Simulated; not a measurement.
**EuIrGe3 (EuGe3Ir-type): a single-point run**

The task is a single-point run on EuIrGe3 (EuGe3Ir-type). The structure is shown as the input types it.

Program: an electronic-structure code. Level of theory: DFT PBE+U, scalar-relativistic, plane waves, PAW. These are calculated values, not measurements.

1 further run of the same task is left out (it didn't finish). Runs told in other sessions of the task aren't counted.

## Step 1: The starting structure

Symmetry: I4mm, No. 107, tetragonal system. Conventional cell: a = 3.140 Å, b = 3.140 Å, c = 7.113 Å, α = 90.00°, β = 90.00°, γ = 90.00°. Around Eu (site symmetry 4mm) lie 12 Ge at 2.30 to 2.40 Å and 5 Ir at 2.47 to 2.48 Å. Ge (site symmetry 2mm) has 2 Ir at 1.74 Å and 2 Ge at 1.93 Å in its first shell of neighbours. Around Ge (site symmetry 4mm) lie 1 Ir at 1.69 Å and 4 Ge at 1.93 Å. Around Ir (site symmetry 4mm) lie 5 Ge at 1.69 to 1.74 Å.

Structure file:

```
CELL_PARAMETERS angstrom
-1.57002 1.57002 3.55660
1.57002 -1.57002 3.55660
1.57002 1.57002 -3.55660
ATOMIC_POSITIONS crystal
Eu 0.99967 0.99967 0.00000
Ge 0.24444 0.74444 0.50000
Ge 0.74444 0.24444 0.50000
Ge 0.58550 0.58550 0.00000
Ir 0.34854 0.34854 0.00000
```

## Step 2: Running it

input.yaml

```yaml
crystal:
  lattice:
    - [-1.57002347, 1.57002347, 3.55660337]
    - [1.57002347, -1.57002347, 3.55660337]
    - [1.57002347, 1.57002347, -3.55660337]
  atoms:
    - { symbol: Eu, position: [-0.0003294824, -0.0003294824, 0.0], spin: 7.0 }
    - { symbol: Ge, position: [0.2444443811, 0.7444443811, 0.5] }
    - { symbol: Ge, position: [0.7444443811, 0.2444443811, 0.5] }
    - { symbol: Ge, position: [0.5855000512, 0.5855000512, 0.0] }
    - { symbol: Ir, position: [0.348540669, 0.348540669, 0.0] }
basis:
  ecutwfc: 420
  ecutrho_ratio: 4
kpoints:
  mp_grid: { grid: [8, 8, 8] }
hamiltonian:
  xc: pbe
  hubbard: { sites: [{ species: Eu, l: f, u_eff: 6.0 }] }
scf:
  occupations: { method: gaussian, width: 0.05 }
  max_iter: 50
output:
  forces: true
  stress: true
magnetization:
  spin_polarized: true
```

Launch:

```sh
$ dft run input.yaml --threads 4 --pin off --max-ram 7168MiB --backend cpu --events-out ev --progress --plain --runs-dir out
```

**Question.** How will this run end, and is anything wrong with its input?

The run converged and reported no error, with warnings (filled band counts differ across k points). It gives a pressure of 1126 GPa and a largest force of 24.5 eV/Å, which is large; a structure far from rest gives such values too, whatever the setting.

The structure was scaled down until the atoms press into each other. The shortest distance in the input is 1.69 Å, between atoms 4 (Ge) and 5 (Ir).

Remedy: use the intended lattice or bond lengths.

Of two timed runs behind this (inputs of 5 atoms), the shorter needed 9.9 s of wall time and the longer 36 s, on 4 threads of AMD EPYC 9R45 (Zen 5). The hosts were shared, so the times are rough. The program was a development build.
